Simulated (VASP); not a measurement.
A run of VASP 6.6.1 is set up as follows.

The input INCAR:

```
SYSTEM = Cu2O
PREC     = Accurate       ! precision mode
ENCUT    = 600            ! plane-wave cutoff, eV
EDIFF    = 1E-6           ! SCF threshold, eV
ISMEAR   = -1             ! smearing method
SIGMA    = 0.05           ! smearing width, eV
LREAL    = .False.        ! projectors in reciprocal space
LASPH    = .True.         ! aspherical terms in the spheres
NELM     = 80             ! most SCF steps
ALGO     = Fast           ! electronic algorithm
ISIF     = 3              ! what is computed and relaxed
LWAVE    = .False.        ! write WAVECAR
LCHARG   = .False.        ! write CHGCAR
GGA      = RP             ! functional
IBRION   = 2              ! ionic algorithm
NSW      = 60             ! ionic steps
EDIFFG   = -0.005         ! ionic threshold
```

File KPOINTS:

```
regular mesh
0
Gamma
  6 6 6
  0 0 0
```

POSCAR

```
Cu2O
1.0
    4.2600000000      0.0000000000      0.0000000000
    0.0000000000      4.2600000000      0.0000000000
    0.0000000000      0.0000000000      4.2600000000
Cu O
4 2
Direct
    0.7500000000      0.2500000000      0.7500000000
    0.7500000000      0.7500000000      0.2500000000
    0.2500000000      0.7500000000      0.7500000000
    0.2500000000      0.2500000000      0.2500000000
    0.5000000000      0.5000000000      0.5000000000
    0.0000000000      0.0000000000      0.0000000000
```

Potentials or basis: VASP PAW PBE potentials, release 64 (Cu, O).

Launch:

```sh
$ cat potpaw_PBE.64/Cu/POTCAR potpaw_PBE.64/O/POTCAR > POTCAR
$ mpirun -np 1 vasp_std > vasp.out
```

Problem. Predict the relaxed volume.

Solution. 13.85 Å³/atom.

Problem. Predict the space group after relaxing (to 0.05 Å).

Solution. Pn-3m (No. 224).

Final structure:
```
CELL_PARAMETERS angstrom
4.36421 0.00000 0.00000
0.00000 4.36421 0.00000
0.00000 0.00000 4.36421
ATOMIC_POSITIONS crystal
Cu 0.75000 0.25000 0.75000
Cu 0.75000 0.75000 0.25000
Cu 0.25000 0.75000 0.75000
Cu 0.25000 0.25000 0.25000
O 0.50000 0.50000 0.50000
O 0.00000 0.00000 0.00000
```

Caveat: the PAW data sets were made with another functional, which shifts forces and pressure a little. Zero-point motion and thermal expansion aren't in these numbers.

Time and hardware: the RPBE cell relaxation behind this (6 atoms in its input) took 2 min (wall time) on one MPI rank of Intel Xeon Platinum 8559C (Emerald Rapids). The host was shared, so the time is rough.
